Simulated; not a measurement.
NbAl3 under changes of volume

One of the cells (15.774 Å³/atom); the others are scaled copies at fixed shape and fractional positions:

```
Nb Al
1.0
    -1.91698    1.91698    4.29245
     1.91698   -1.91698    4.29245
     1.91698    1.91698   -4.29245
Nb Al
1 3
Cartesian
  0.0000 0.0000 0.0000
  1.9170 0.0000 2.1462
  0.0000 1.9170 2.1462
  0.0000 0.0000 4.2925
```

The cell comes from a database or a generator and needn't be the stable form of this composition.

| Item | Value |
| --- | --- |
| Program | unnamed code |
| Functional | r2SCAN |
| Potentials or basis | all-electron LAPW, scalar-relativistic |
| Cutoff | 190 eV (chosen from the basis error) |
| Basis error allowed | 0.002 eV/atom |
| k mesh | 10 × 10 × 10 |
| Occupations | fermi-dirac, width 0.05 eV |
| Spin | no spin polarisation |

| volume (Å³/atom) | energy over the lowest point (meV/atom) | pressure (GPa) |
| --- | --- | --- |
| 14.828 | ? | ? |
| 15.143 | 11.12 | 5.9 |
| 15.459 | 2.61 | 2.8 |
| 15.774 | 0.00 | -0.1 |
| 16.089 | 2.70 | -2.6 |
| 16.405 | 10.26 | -5.0 |
| 16.720 | 22.19 | -7.1 |

Task: What does the run at 14.828 Å³/atom give?

Result: Energy over the lowest point 26.16 meV/atom; pressure 9.4 GPa.

Worked out: A Birch-Murnaghan fit of order 3 (a polynomial in V^(-2/3)) to the other rows has its minimum at 15.77 Å³/atom with B0 = V·E''(V) = 136 GPa and B' = 3.8 at fixed shape and positions, which overstates the stiffness. It gives 26.07 meV/atom at 14.828 Å³/atom, against the run's 26.16, and -dE/dV = 9.4 GPa, against 9.4.

Energies are extrapolated to zero smearing.

Timing: 7 timed runs behind this (r2SCAN single point; inputs of 4 atoms) took 22 s of wall time each, on 2 threads of Arm Neoverse V2. Launch command: `dft run input.yaml --threads 2 --pin off --max-ram 8192MiB --backend cpu --events-out ev --progress --plain --runs-dir out`. The hosts were shared, so the times are rough. The program was a development build.
